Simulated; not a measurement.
# Fe2Pt (P1): convergence with k mesh

Aim: find how far k mesh must go before the results for Fe2Pt settle, at PBE. This setting moves, with any that are tied to it; all else stays.

Program: an electronic-structure code. These are calculated values, not measurements. Logs are shortened: lines on timing, memory, paths and dates and some standing lists are left out, and cuts for length are marked.

**1. The cell of the first run**

The typed cell holds 3 atoms: a = 2.618 Å, b = 2.618 Å, c = 6.277 Å, α = 90.00°, β = 90.00°, γ = 120.00°.

The cell comes from a database or a generator and needn't be the stable form of this composition.

The cell isn't the ideal one: atoms moved at random, drawn with an rms of 0.05 Å.

**2. With k mesh 4 × 4 × 2**

File input.yaml:

```yaml
crystal:
  lattice:
    - [2.617599916, 0.0, 0.0]
    - [-1.308799958, 2.2669080242, 0.0]
    - [0.0, 0.0, 6.276851]
  atoms:
    - { symbol: Pt, position: [-0.002745, 0.01234, -0.010967] }
    - { symbol: Fe, position: [0.697179, 0.354439, 0.354145], spin: 3.0 }
    - { symbol: Fe, position: [0.335222, 0.653047, 0.656505], spin: 3.0 }
hamiltonian:
  xc: pbe
  pseudopotentials: { kind: paw, level: accurate }
magnetization:
  spin_polarized: true
kpoints:
  mp_grid: { grid: [4, 4, 2] }
scf:
  occupations: { method: gaussian, width: 0.05 }
output:
  forces: true
  stress: true
  eigenvalues: true
```

Potentials or basis: built-in PAW earlier set.

On the command line:

```bash
$ dft run input.yaml --threads 2 --pin off --max-ram 5632MiB --backend cpu --events-out ev --progress --plain --runs-dir out
```

Run time: 14 s. Hardware: 2 threads of AMD EPYC 9R45 (Zen 5), shared host; peak memory 0.68 GiB.

Results:

| Property | Result |
| --- | --- |
| Free energy | -21517.5941 eV |
| Pressure | 19.1 GPa |
| Largest force | 1.338 eV/Å |
| Band gap on the k mesh | none (metal or under the smearing width) |
| Net moment | 5.47 μB per cell |
| Absolute moment | 5.72 μB per cell |
| Site moments | Pt +0.32; Fe +2.61, +2.59 μB |

**3. With k mesh 6 × 6 × 2**

Changes to input.yaml since step 2:

```diff
@@ -15,3 +15,3 @@
 kpoints:
-  mp_grid: { grid: [4, 4, 2] }
+  mp_grid: { grid: [6, 6, 2] }
 scf:
```

Potentials or basis: built-in PAW earlier set.

On the command line:

```bash
$ dft run input.yaml --threads 2 --pin off --max-ram 5632MiB --backend cpu --events-out ev --progress --plain --runs-dir out
```

It took 19 s on 2 threads of AMD EPYC 9R45 (Zen 5), shared host; peak memory 0.99 GiB.

Results:

* Free energy: -21517.5817 eV
* Pressure: 22.8 GPa
* Largest force: 1.282 eV/Å
* Band gap on the k mesh: none (metal or under the smearing width)
* Net moment: 5.75 μB per cell
* Absolute moment: 5.95 μB per cell
* Site moments: Pt +0.30; Fe +2.74, +2.71 μB

**4. With k mesh 7 × 7 × 3**

Changes to input.yaml since step 3:

```diff
@@ -15,3 +15,3 @@
 kpoints:
-  mp_grid: { grid: [6, 6, 2] }
+  mp_grid: { grid: [7, 7, 3] }
 scf:
```

On the command line:

```bash
$ dft run input.yaml --threads 2 --pin off --max-ram 5632MiB --backend cpu --events-out ev --progress --plain --runs-dir out
```

Run time: 39 s. Hardware: 2 threads of AMD EPYC 9R45 (Zen 5), shared host; peak memory 1.5 GiB.

Results:

```yaml
Free_energy: -21517.4395 eV
Pressure: 21.1 GPa
Largest_force: 1.206 eV/Å
Band_gap_on_the_k_mesh: none (metal or under the smearing width)
Net_moment: 5.48 μB per cell
Absolute_moment: 5.71 μB per cell
Site_moments: Pt +0.32; Fe +2.61, +2.57 μB
```

**5. With k mesh 8 × 8 × 3**

Changes to input.yaml since step 4:

```diff
@@ -15,3 +15,3 @@
 kpoints:
-  mp_grid: { grid: [7, 7, 3] }
+  mp_grid: { grid: [8, 8, 3] }
 scf:
```

On the command line:

```bash
$ dft run input.yaml --threads 2 --pin off --max-ram 5632MiB --backend cpu --events-out ev --progress --plain --runs-dir out
```

Wall time 51 s (2 threads of AMD EPYC 9R45 (Zen 5), shared host); peak memory 1.9 GiB.

Results:

| Quantity | Value |
| --- | --- |
| Free energy | -21517.4747 eV |
| Pressure | 23.3 GPa |
| Largest force | 1.225 eV/Å |
| Band gap on the k mesh | none (metal or under the smearing width) |
| Net moment | 5.75 μB per cell |
| Absolute moment | 5.95 μB per cell |
| Site moments | Pt +0.35; Fe +2.71, +2.67 μB |

**6. With k mesh 10 × 10 × 4**

Changes to input.yaml since step 5:

```diff
@@ -15,3 +15,3 @@
 kpoints:
-  mp_grid: { grid: [8, 8, 3] }
+  mp_grid: { grid: [10, 10, 4] }
 scf:
```

Potentials or basis: built-in PAW earlier set.

On the command line:

```bash
$ dft run input.yaml --threads 2 --pin off --max-ram 5632MiB --backend cpu --events-out ev --progress --plain --runs-dir out
```

Wall time 1.9 min (2 threads of AMD EPYC 9R45 (Zen 5), shared host); peak memory 3.5 GiB.

The run converged. Its results:

```
Free energy            : -21517.4578 eV
Pressure               : 22.5 GPa
Largest force          : 1.174 eV/Å
Band gap on the k mesh : none (metal or under the smearing width)
Net moment             : 5.61 μB per cell
Absolute moment        : 5.81 μB per cell
Site moments           : Pt +0.26; Fe +2.69, +2.65 μB
```

**7. With k mesh 13 × 13 × 5**

Changes to input.yaml since step 6:

```diff
@@ -15,3 +15,3 @@
 kpoints:
-  mp_grid: { grid: [10, 10, 4] }
+  mp_grid: { grid: [13, 13, 5] }
 scf:
```

On the command line:

```bash
$ dft run input.yaml --threads 2 --pin off --max-ram 5632MiB --backend cpu --events-out ev --progress --plain --runs-dir out
```

It took 1.8 min on 2 threads of AMD EPYC 9R45 (Zen 5), shared host; peak memory 2.7 GiB.

It converged, with:

| Quantity | Value |
| --- | --- |
| Free energy | -21517.4805 eV |
| Pressure | 23.0 GPa |
| Largest force | 1.169 eV/Å |
| Band gap on the k mesh | none (metal or under the smearing width) |
| Net moment | 5.72 μB per cell |
| Absolute moment | 5.91 μB per cell |
| Site moments | Pt +0.33; Fe +2.71, +2.67 μB |

**8. With k mesh 16 × 16 × 6**

Changes to input.yaml since step 7:

```diff
@@ -15,3 +15,3 @@
 kpoints:
-  mp_grid: { grid: [13, 13, 5] }
+  mp_grid: { grid: [16, 16, 6] }
 scf:
```

On the command line:

```bash
$ dft run input.yaml --threads 2 --pin off --max-ram 5632MiB --backend cpu --events-out ev --progress --plain --runs-dir out
```

Run time: 3.3 min. Hardware: 2 threads of AMD EPYC 9R45 (Zen 5), shared host; peak memory 4.7 GiB.

The run converged. Its results:

```
Free energy            : -21517.4880 eV
Pressure               : 22.6 GPa
Largest force          : 1.175 eV/Å
Band gap on the k mesh : none (metal or under the smearing width)
Net moment             : 5.67 μB per cell
Absolute moment        : 5.87 μB per cell
Site moments           : Pt +0.31; Fe +2.69, +2.66 μB
```

**9. With k mesh 19 × 19 × 7**

Changes to input.yaml since step 8:

```diff
@@ -15,3 +15,3 @@
 kpoints:
-  mp_grid: { grid: [16, 16, 6] }
+  mp_grid: { grid: [19, 19, 7] }
 scf:
```

Potentials or basis: built-in PAW earlier set.

On the command line:

```bash
$ dft run input.yaml --threads 2 --pin off --max-ram 5632MiB --backend cpu --events-out ev --progress --plain --runs-dir out
```

What it wrote:

```text
Warning: RAYON_NUM_THREADS=2 ignored (pool sized by the plan → 2); use --threads N
Engine: dft, x86_64-unknown-linux-gnu
Pseudopotentials: kind: paw, level: accurate
Pseudopotential: Pt, paw, valence charge 18, recommended cutoff 900 eV (high), Pt.paw
Pseudopotential: Fe, paw, valence charge 16, recommended cutoff 950 eV (high), Fe.paw
Functional definition: PBE
  parameter kappa = 0.804
  parameter beta = 0.06672455060314922
  exchange = pbe_x(kappa = kappa, mu = beta*pi^2/3)
  correlation = pbe_c(beta = beta)
Crystal: 3 atoms, lattice volume = 37.246 Å³
Basis set: ecut = 950 eV, 2515 PW (Γ), exchange–correlation on 54×54×128 points (8 copies of the dense FFT grid, shifted against one another)
Bands: 34, of which v1, the nominal top of the filled ones, is band 25 counted from 1 (24 counted from 0)
Symmetry: 1 space group operations
Space group: P1 (ITA 1), of the structure as read, at distance tolerance 3.3e-5 Å
Magnetic group: BNS 1.1 (UNI 1), of the structure as read, at distance tolerance 3.3e-5 Å
k-points: 1264 of 2527 (time reversal used)
Non-local potential: Pt, projectors of the file, l = 0: 2, l = 1: 2, l = 2: 2, l = 3: 2
Non-local potential: Fe, projectors of the file, l = 0: 3, l = 1: 3, l = 2: 3, l = 3: 2
PAW form: soft (Blöchl's): semilocal exchange-correlation on the pseudo side does not see the compensation charge
PAW one-centre angular grid: Pt, 590 points (default); XC on 64 Gauss nodes
PAW one-centre angular grid: Fe, 590 points (default); XC on 64 Gauss nodes
Initial density: superposition of atomic densities (chi_scale 0.1, normalization cell)
Starting moments: Σ|m| = 6 μB on 2 of 3 sites
Initial wavefunctions: pseudopotential atomic-orbital guess
Functional: x = pbe(κ = 0.804, μ = 0.2195149727645171), c = pbe(β = 0.06672455060314922)
iter 1 solved again at ethr=9.21e-2 eV; its pass at ethr=1.00e-1 eV (dr2=4.60e1 eV) is discarded
SCF iter   1: F=—  HF=-21520.500289 eV  |F-HF|=—  |Δ(HF+E_count)|=         —  Δρ=1.43e-1 (↑1.05e-1 ↓1.43e-1)  dr2=4.60e1  dr2_m=2.41e0  M=3.269 μB ∫|m|=3.509 μB  β_m=0.30  ethr=9.21e-2  ⟨swp⟩=2.0  Hψ=417531  notcnv=0
Mixer restart at iter 1: flushing history
[... 20 lines left out ...]
Initial density: read from a saved state, or passed on in memory by an earlier SCF of this step, an earlier step, the calling program or the single point that the run made first
Starting moments: Σ|m| = 6 μB on 2 of 3 sites; this step starts from the density that it was given
iter 1 solved again at ethr=2.00e-10 eV; its pass at ethr=2.00e-6 eV (dr2=2.44e-7 eV) is discarded
SCF iter   1: F=—  HF=-21517.484919 eV  |F-HF|=—  |Δ(HF+E_count)|=         —  Δρ=1.19e-6 (↑4.08e-7 ↓1.19e-6)  dr2=1.09e-9  dr2_m=1.01e-10  M=5.625 μB ∫|m|=5.827 μB  ethr=2.00e-10  ⟨swp⟩=1.3  Hψ=789407  notcnv=0
preconditioner: auto → Kerker (q_TF=auto, 2.866 Å⁻¹)  [metal: Δε(μ)=0.000 eV  Ē_g=9.415 eV  σ=0.050 eV  W_gap=0.00  n_scr=10 (ndim 8)  ℏωp=31.0 eV  f_vac=0.000  D(μ)=4.29/eV (n_scr^D=50)]
spin=Collinear: Kerker preconditioning applied to the charge; magnetization (m = ρ↑ − ρ↓) channel mixes plain (no charge-response kernel on spin).
SCF iter   2: F=—  HF=-21517.484919 eV  |F-HF|=—  |Δ(HF+E_count)|=   1.92e-8  Δρ=1.72e-5 (↑6.40e-6 ↓1.72e-5)  dr2=4.54e-7  dr2_m=1.29e-8  M=5.625 μB ∫|m|=5.827 μB  β_m=0.30  ethr=2.17e-12  ⟨swp⟩=4.9  Hψ=231536  notcnv=0
SCF iter   3: F=—  HF=-21517.484919 eV  |F-HF|=—  |Δ(HF+E_count)|=   1.02e-8  Δρ=2.35e-5 (↑8.83e-6 ↓2.35e-5)  dr2=5.86e-7  dr2_m=2.06e-8  M=5.625 μB ∫|m|=5.827 μB  β_m=0.22  ethr=2.17e-12  ⟨swp⟩=2.8  Hψ=202234  notcnv=0
SCF iter   4: F=-21517.484919 eV  HF=-21517.484919 eV  |F-HF|=1.46e-8  |Δ(HF+E_count)|=   2.83e-8  Δρ=2.13e-6 (↑8.85e-7 ↓2.13e-6)  dr2=1.50e-8  dr2_m=2.39e-10  M=5.625 μB ∫|m|=5.827 μB  ethr=2.17e-12  ⟨swp⟩=1.0  Hψ=247434  notcnv=0
SCF 2 converged in 4 iterations: F = -21517.484919 eV  dr2 = 1.50e-8
WARN: the run takes no state from an SCF towards the filling of the open d shells in which the orbitals that avoid the neighbouring atoms hold both spins ahead of the others, with the run's symmetry operations kept: the memory left no room for the minimisation of its SCF, so that no field was tried
SCF converged after 15 iterations
Magnetization: 5.6249 μB (27.8124 up, 22.1876 down)
Absolute magnetization: 5.8275 μB (∫|ρ↑−ρ↓|, with the PAW one-centre terms)
Spin contamination: 0.1076 ħ² per cell (⟨S²⟩ above its minimum at these occupations)
Per-site moments (μB) at R_I (Å): [(0.2901585927106072, 1.049095799939528), (2.6833533004833243, 0.9845528789418939), (2.6484342337322726, 0.9845528789418939)]
Free energy (F): -21517.484919 eV
Harris-Foulkes:  -21517.484919 eV  (|F-HF|=9.42e-10)
Internal energy: -21517.479560 eV  (E = F + TS)
E sigma→0 (E₀):  -21517.482239 eV
Entropy (-TS):   -0.005359 eV (-1.786 meV/atom)
Fermi energy:    21.564021 eV
--- Per-component energies (eV) ---
  E_band       = -507.651182
  E_kinetic    = 1955.954466
  E_local      = -7247.657105  (includes V_loc(G=0)·N_el)
  E_nonlocal   = 1648.848394
  E_hartree    = 2128.303989
  E_xc         = -667.033540
  E_vxc        = -722.414992  (∫ρ·V_xc dr)
  E_paw        = -11867.137851  (= ΣΔE_a)
  E_vpaw       = -398.990950  (= ΣTr[D̂ρ^β])
  E_aug_tail   = 0.000015  (compensation charges beyond the density's cutoff)
  E_ewald      = -7468.757928
  E_smearing   = -0.005359  (= −TS)
  E_closure    = 0.000000  (closes the sum)
  Σ components = -21517.484919   (vs F -21517.484919, Δ=0.00e0)
--- Forces (eV/Å), atoms counted from 1 ---
  atom   1  Pt     0.15017477    -0.08167793     1.16710478
  atom   2  Fe     0.01722975     0.31285310    -1.08689608
  atom   3  Fe    -0.16740424    -0.23117422    -0.08019525
  max |Σ_I F_I| component: 1.35e-5 eV/Å
--- Stress (GPa, compression-positive) ---
       24.504610       0.293373      -0.718119
        0.293374      24.041784      -3.997831
       -0.718117      -3.997830      18.412728
  P = ⅓ Tr σ = 22.3197 GPa (223.197 kbar)
--- Band table (eV; the first three rows and the last of 2528) ---
  k-point 0 ↑: bands = ["-77.6439", "-66.9369", "-66.8651", "-33.1404", "-32.8844", "-32.8550", "-32.8198", "-32.7735", "-32.7482", "-31.7351", "-31.5401", "-31.5387", "11.2953", "13.9310", "15.9400", "17.1228", "17.1386", "17.8462", "18.5811", "18.6278", "18.6584", "18.8258", "18.8533", "19.3857", "19.8541", "19.8816", "20.3126", "20.4280", "20.5985", "20.7595", "31.6207", "33.1780", "36.9763", "40.8961"]
  k-point 1 ↑: bands = ["-77.6439", "-66.9369", "-66.8651", "-33.1434", "-32.8808", "-32.8550", "-32.8198", "-32.7735", "-32.7481", "-31.7359", "-31.5401", "-31.5387", "11.3465", "13.9123", "15.7248", "17.1229", "17.1371", "17.6945", "18.6182", "18.6305", "18.8063", "18.8516", "18.8807", "19.7080", "19.8308", "19.8675", "20.1653", "20.2363", "20.7936", "20.8776", "30.4806", "34.3508", "36.9691", "40.7294"]
  k-point 2 ↑: bands = ["-77.6439", "-66.9370", "-66.8651", "-33.1497", "-32.8729", "-32.8549", "-32.8198", "-32.7734", "-32.7480", "-31.7378", "-31.5401", "-31.5387", "11.4735", "13.8555", "15.3022", "17.1250", "17.1345", "17.5881", "18.6405", "18.6720", "18.8622", "18.9091", "18.9398", "19.7509", "19.8329", "19.9344", "20.0381", "20.5212", "20.9961", "21.0476", "29.0293", "35.8922", "36.9558", "40.6954"]
  k-point 1263 ↓: bands = ["-77.4105", "-63.7792", "-63.7021", "-31.9845", "-31.5047", "-31.4268", "-30.0706", "-30.0372", "-29.8537", "-29.8448", "-29.7957", "-29.7367", "13.9438", "15.2042", "17.0605", "18.1107", "18.8515", "19.2472", "19.5403", "19.9843", "21.2630", "21.5583", "21.8540", "22.5133", "23.4033", "23.6397", "23.7570", "24.3882", "24.9384", "25.3555", "28.6831", "31.3834", "32.4531", "34.5192"]
```

Run time: 7 min. Hardware: 2 threads of AMD EPYC 9R45 (Zen 5), shared host; peak memory 5.1 GiB.

Results:

```yaml
Free_energy: -21517.4849 eV
Pressure: 22.3 GPa
Largest_force: 1.180 eV/Å
Band_gap_on_the_k_mesh: none (metal or under the smearing width)
Net_moment: 5.62 μB per cell
Absolute_moment: 5.83 μB per cell
Site_moments: Pt +0.29; Fe +2.68, +2.65 μB
```

**10. Result**

| k mesh | energy less the tightest run, at zero smearing (meV/atom) | pressure (GPa) | largest force (eV/Å) | absolute moment (μB) | SCF cycles | CPU time (s) | peak memory (GiB) |
| --- | --- | --- | --- | --- | --- | --- | --- |
| 4 × 4 × 2 | -36.36 | 19.12 | 1.338 | 5.72 | 32 | 26 | 0.68 |
| 6 × 6 × 2 | -32.22 | 22.78 | 1.282 | 5.95 | 19 | 37 | 0.99 |
| 7 × 7 × 3 | 15.06 | 21.08 | 1.206 | 5.71 | 22 | 76 | 1.5 |
| 8 × 8 × 3 | 3.08 | 23.33 | 1.225 | 5.95 | 18 | 100 | 1.9 |
| 10 × 10 × 4 | 9.03 | 22.55 | 1.174 | 5.81 | 19 | 220 | 3.5 |
| 13 × 13 × 5 | 1.39 | 22.97 | 1.169 | 5.91 | 21 | 210 | 2.7 |
| 16 × 16 × 6 | -1.14 | 22.58 | 1.175 | 5.87 | 19 | 380 | 4.7 |
| 19 × 19 × 7 | 0.00 | 22.32 | 1.180 | 5.83 | 19 | 810 | 5.1 |

Against the tightest run, the largest force stays within 0.005 eV/Å from 16 × 16 × 6 on. Not settled before the last step: the energy (to 1 meV/atom), the pressure (to 0.1 GPa), the absolute moment (to 0.02 μB). Meshes of other sizes hit other points, so gaps and Fermi surfaces needn't settle smoothly. The tightest run that finished is the yardstick and may itself not be fully converged.
